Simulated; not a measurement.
LuN under changes of volume

One of the cells (13.532 Å³/atom); the others are scaled copies at fixed shape and fractional positions:

```
Lu N
1.0
     0.00000    2.38300    2.38300
     2.38300    0.00000    2.38300
     2.38300    2.38300    0.00000
Lu N
1 1
Cartesian
  0.0000 0.0000 0.0000
  2.3830 2.3830 2.3830
```

* Program: an electronic-structure code
* Functional: HSE06
* Potentials or basis: built-in PAW
* Cutoff: 420 eV (not typed: the program's choice for these potentials)
* k mesh: 6 × 6 × 6
* Occupations: fermi-dirac, width 0.05 eV
* Spin: no spin polarisation

```csv
volume (Å³/atom),energy over the lowest point (meV/atom),pressure (GPa),gap on the mesh (eV)
12.720,26.18,11.8,0.68
12.991,10.10,7.2,0.76
13.262,?,?,?
13.532,0.00,-0.9,0.91
13.803,4.58,-4.3,0.97
14.074,14.47,-7.4,1.03
14.344,29.47,-10.2,1.09
```

Task: What does the run at 13.262 Å³/atom give?

Result: Energy over the lowest point 1.70 meV/atom; pressure 2.9 GPa; gap on the mesh 0.84 eV.

Worked out: A Birch-Murnaghan fit of order 3 (a polynomial in V^(-2/3)) to the other rows has its minimum at 13.47 Å³/atom with B0 = V·E''(V) = 185 GPa and B' = 4.3. It gives 1.65 meV/atom at 13.262 Å³/atom, against the run's 1.70, and -dE/dV = 2.9 GPa, against 2.9. A parabola through the other rows of the gap, of slope 3.57 eV per unit of ln V there, gives 0.84 eV, against the run's 0.84.

Energies are extrapolated to zero smearing.

Caveats: spin-orbit coupling is left out, which moves the levels of the heavy elements; the PAW data sets come from PBE, with cores solved anew for the run's functional, which leaves a small shift of forces and pressure; the thresholds are loose for stress.

A mesh can miss the band edges.

Run times: 7 timed runs behind this (HSE06 single point; inputs of 2 atoms) took 16 to 23 s of wall time each (median 18 s), on one NVIDIA H100 GPU, with 2 threads of AMD EPYC 7R13 (Zen 3). The hosts were shared with other jobs. The program was a development build.
